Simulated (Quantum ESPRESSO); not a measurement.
The system is CaC2.

```
Ca C
1.0
    -1.93430    1.93430    3.20211
     1.93430   -1.93430    3.20211
     1.93430    1.93430   -3.20211
Ca C
1 2
Direct
  0.00000 0.00000 0.00000
  0.40211 0.40211 0.00000
  0.59789 0.59789 0.00000
```

The cell comes from a database or a generator and needn't be the stable form of this composition.

Base run:

```yaml
Program: Quantum ESPRESSO 7.5
Functional: BLYP
Potentials_or_basis: GBRV 1.5 PBE
Cutoff: 612 eV
Density_cutoff: 4898 eV
k_mesh: 8 × 8 × 8, shifted
Occupations: fermi-dirac, width 0.05 eV
Spin: no spin polarisation
```

Its results: pressure 2.7 GPa; largest force 0.233 eV/Å; electronic dielectric tensor (diagonal) 3.54, 3.54, 4.54.

**Question.** After a change of settings the same cell gave: pressure -1.1 GPa; largest force 0.862 eV/Å; electronic dielectric tensor (diagonal) 3.69, 3.69, 4.72. Which change was it?
A. functional from BLYP to LDA; potentials or basis from GBRV 1.5 PBE to GBRV 1.5 LDA
B. functional from BLYP to PBEsol; potentials or basis from GBRV 1.5 PBE to GBRV 1.5 PBEsol
C. functional from BLYP to AM05

**Answer.** B.

Caveats: the potentials were made for another functional, which shifts forces and pressure (some runs).

Runs at the PBE level aren't shown here.

Time and hardware: 5 timed runs behind this (inputs of 3 atoms) needed 10 to 11 min of wall time each (median 10 min), on one thread of Intel Xeon at 2.5 GHz (Skylake/Cascade Lake). The hosts were shared, so the times are rough.
